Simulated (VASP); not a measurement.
The system is TaSe2.

```xyz
3
Lattice="3.5098 0.0000 0.0000 -1.7549 3.0396 0.0000 0.0000 0.0000 6.5996" Properties=species:S:1:pos:R:3 pbc="T T T"
Ta    0.0000    0.0000    0.0000
Se    0.0000    2.0264    1.6275
Se    1.7549    1.0132    4.9721
```

The cell is a database's computed one.

Program: VASP 6.6.1. Alike in all runs: cell as given; cutoff (eV) 520. Hardware: 1 thread of Intel(R) Xeon(R) 6975P-C (Granite Rapids), with other jobs on the host.

Question: Order these runs on this cell by their wall time, lowest first.
A. task single point; level PBE; potentials or basis VASP PAW PBE potentials, release 64 (Ta_pv, Se); spin off; k mesh 9 × 9 × 4; smearing gaussian 0.011 eV; further INCAR settings ALGO = Normal; EDIFF = 1e-06
B. task band structure; level LDA; potentials or basis VASP PAW LDA potentials, release 64 (Ta_pv, Se); spin SOC, no magnetisation; k mesh 7 × 7 × 3; smearing fermi-dirac 0.05 eV; further INCAR settings ALGO = Fast; EDIFF = 1e-06
C. task band structure; level PBE; potentials or basis VASP PAW PBE potentials, release 64 (Ta_pv, Se); spin SOC, no magnetisation; k mesh 7 × 7 × 3; smearing fermi-dirac 0.05 eV; further INCAR settings ALGO = Fast; EDIFF = 1e-06
D. task band structure; level LDA; potentials or basis VASP PAW LDA potentials, release 64 (Ta_pv, Se); spin off; k mesh 9 × 9 × 4; smearing fermi-dirac 0.05 eV; further INCAR settings ALGO = Fast; EDIFF = 1e-06; NBANDS = 18

Answer: A (20 s), D (57 s), B (150 s), C (350 s).
